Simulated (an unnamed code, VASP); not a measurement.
Given: the input of a run of the unnamed code on CoO.

File input.yaml:

```yaml
crystal:
  lattice:
    - [-1.50800044, 1.50800044, 2.10725036]
    - [1.50800044, -1.50800044, 2.10725036]
    - [1.50800044, 1.50800044, -2.10725036]
  atoms:
    - { symbol: Co, position: [0.0, 0.0, 0.0], spin: 2.0 }
    - { symbol: O, position: [0.5, 0.5, 0.0] }
hamiltonian:
  xc: pbesol
  pseudopotentials: { kind: paw }
magnetization:
  spin_polarized: true
kpoints:
  mp_grid: { grid: [9, 9, 9] }
scf:
  occupations: { method: fermi_dirac, width: 0.05 }
output:
  forces: true
  stress: true
  eigenvalues: true
relax:
  f_tol: 0.01
  max_steps: 40
  cell: { stress_tol: 0.05 }
```

Potentials or basis: unnamed-code PAW.

The run is started by

```bash
$ dft run input.yaml --threads 2 --pin off --max-ram 5632MiB --backend cpu --events-out ev --progress --plain --runs-dir out
```

Problem. Translate it to VASP 6.6.1. Potentials there: VASP PAW PBE potentials, release 64 (Co, O).

Solution. As run (the cutoff follows the program's own potentials):

The input INCAR:

```
SYSTEM = CoO
ALGO = Normal
EDIFF = 1E-6
EDIFFG = -0.005
ENCUT = 600
GGA = PS
IBRION = 2
ISIF = 3
ISMEAR = -1
ISPIN = 2
LASPH = .TRUE.
LCHARG = .FALSE.
LMAXMIX = 4
LORBIT = 11
LREAL = .FALSE.
LWAVE = .FALSE.
MAGMOM = 2 0
NELM = 120
NSW = 60
PREC = Accurate
SIGMA = 0.05
```

File KPOINTS:

```
k-points
0
G
  9 9 9
  0 0 0
```

The input POSCAR:

```
CoO
1.0
   -1.5080004400      1.5080004400      2.1072503600
    1.5080004400     -1.5080004400      2.1072503600
    1.5080004400      1.5080004400     -2.1072503600
Co O
1 1
Direct
    0.0000000000      0.0000000000      0.0000000000
    0.5000000000      0.5000000000      0.0000000000
```

Potentials or basis: VASP PAW PBE potentials, release 64 (Co, O).

Run with:

```console
$ cat potpaw_PBE.64/Co/POTCAR potpaw_PBE.64/O/POTCAR > POTCAR
$ mpirun -np 1 vasp_std > vasp.out
```

Both were run:

|  | VASP | unnamed code | unnamed code less VASP |
| --- | --- | --- | --- |
| gap on the k mesh at the Fermi level, each at its own relaxed structure (eV) | none | none | - |
| net moment per atom (μB) | 1.37 | 1.38 | +0.011 |
| size of the moment on the site where the two differ most (μB) | 2.41 | 2.34 | -0.073 |
| relaxed volume (Å³/atom) | 9.01 | 9.05 | +0.034 |
| relaxed cell length with the largest relative difference (Å) | 2.943 | 2.947 | +0.0035 |
| energy change over the relaxation (meV/atom) | -20 | -17 | +2.9 |

Site moments also hang on the region over which each program counts them. A gap of «none» marks a metal or a gap that the smearing closes. The two sets of potentials don't hold the same shells in valence.

Caveats: a cell with one magnetic atom can't hold antiferromagnetic order, which such compounds often take; semilocal functionals often make such compounds metallic where correlation or magnetic order opens a gap, which also shifts bond lengths; the PAW data sets were made with another functional, which shifts forces and pressure a little (VASP); the plane-wave basis is chosen anew once the cell has moved, so the energies of steps on either side of that aren't comparable (unnamed code); the pressure holds a Pulay correction of +0.8 GPa for the finite cutoff (unnamed code); the PAW data sets come from PBE, with cores solved anew for the run's functional, which leaves a small shift of forces and pressure (unnamed code). With open d or f shells a metallic result of PBEsol can be an artefact of self-interaction; +U or a hybrid may open a gap.

Run times:

- unnamed code: 21 s of wall time on 2 threads of an Arm Neoverse V1, started by `dft run input.yaml --threads 2 --pin off --max-ram 5632MiB --backend cpu --events-out ev --progress --plain --runs-dir out`.

Each run was timed once on a host shared with other jobs, which can slow it. The unnamed code's time covers its whole relaxation, of 9 steps. The unnamed code was a development build.
